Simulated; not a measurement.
**AlRh: the effect of functional**

AlRh:

```
Rh Al
1.0
     2.99704    0.00000    0.00000
     0.00000    2.99704    0.00000
     0.00000    0.00000    2.99704
Rh Al
1 1
Cartesian
  1.4985 1.4985 1.4985
  0.0000 0.0000 0.0000
```

The cell comes from a database or a generator and needn't be the stable form of this composition.

The cell isn't the ideal one: volume scaled by 1.02.

Alike in all runs:

- Program: an electronic-structure code
- Task: single point
- Potentials or basis: built-in PAW
- k mesh: 9 × 9 × 9
- Occupations: fermi-dirac, width 0.05 eV
- Spin: no spin polarisation

Q: One run gave: pressure -5.1 GPa. Which functional did it use?
A. LDA
B. PBEsol
C. r2SCAN

A: B.

```tsv
functional	cutoff	pressure (GPa)
LDA	420 eV (not typed: the program's choice for these potentials)	-9.9
PBEsol	420 eV (not typed: the program's choice for these potentials)	-5.1
r2SCAN	500 eV (not typed: the program's choice for these potentials)	-4.1
```

Caveats: the PAW data sets come from PBE, with cores solved anew for the run's functional, which leaves a small shift of forces and pressure.

Wall times with 2 atoms in the input: LDA single point, 1.4 s; PBEsol single point, 2 s; r2SCAN single point, 2.4 s. They ran on one thread of Intel Xeon at 2.3 GHz. Each time covers all that its run computed. The hosts were shared with other jobs. The program was a development build.
